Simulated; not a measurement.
## InAg3

Method: r²SCAN, scalar-relativistic; no spin polarisation; PAW, 500 eV, 8×8×8 k-mesh, Gaussian smearing of 0.05 eV. The datasets are the program's generated set soft_2.

```cif
data_structure
_symmetry_space_group_name_H-M 'Pm-3m'
_symmetry_Int_Tables_number 221
_cell_length_a 4.1842
_cell_length_b 4.1842
_cell_length_c 4.1842
_cell_angle_alpha 90.000
_cell_angle_beta 90.000
_cell_angle_gamma 90.000
_cell_volume 73.26
loop_
_atom_site_label
_atom_site_type_symbol
_atom_site_symmetry_multiplicity
_atom_site_Wyckoff_symbol
_atom_site_fract_x
_atom_site_fract_y
_atom_site_fract_z
_atom_site_occupancy
In1 In 1 a 0.00000 0.00000 0.00000 1
Ag1 Ag 3 c 0.00000 0.50000 0.50000 1
```

The chain of runs began from a cell as deposited in COD, expanded in volume.

The run used a cell of 4 atoms; the mesh refers to it.

```yaml
Volume: 18.31 Å³/atom
Band_gap: zero (metallic)
Bader_charges: In 0.44; Ag -0.15 e
```

Question: What does r²SCAN give for the density of states at the Fermi level?

Answer: 0.31 states/(eV·atom).

Question: What does r²SCAN give for the formation energy from the elements (0 K, uncorrected)?

Answer: -0.04 eV/atom.

**The experiment.** The Crystallography Open Database holds a cell as deposited of cubic InAg3 (space group Pm-3m), temperature not stated (1970, doi:10.1139/v70-281): a = 4.144 Å, 17.79 Å³/atom.

**Comparison.** The computed cell (4.184 Å, 18.31 Å³/atom) differs from the database's by +2.9 % in volume, about +1.0 % in length. The static lattice lacks zero-point motion and thermal expansion, so this level's own overestimate is larger than the figure.

Cost: the r2SCAN single point behind this (4 atoms in its input) took 9.2 s of wall time on 4 threads of Intel Xeon 6975P-C (Granite Rapids), with a peak memory of 0.7 GiB. Launch command: `dft run input.yaml --threads 4 --pin off --max-ram 7168MiB --backend cpu --events-out ev --progress --plain --runs-dir out`. The host was shared, and the program was a development build.
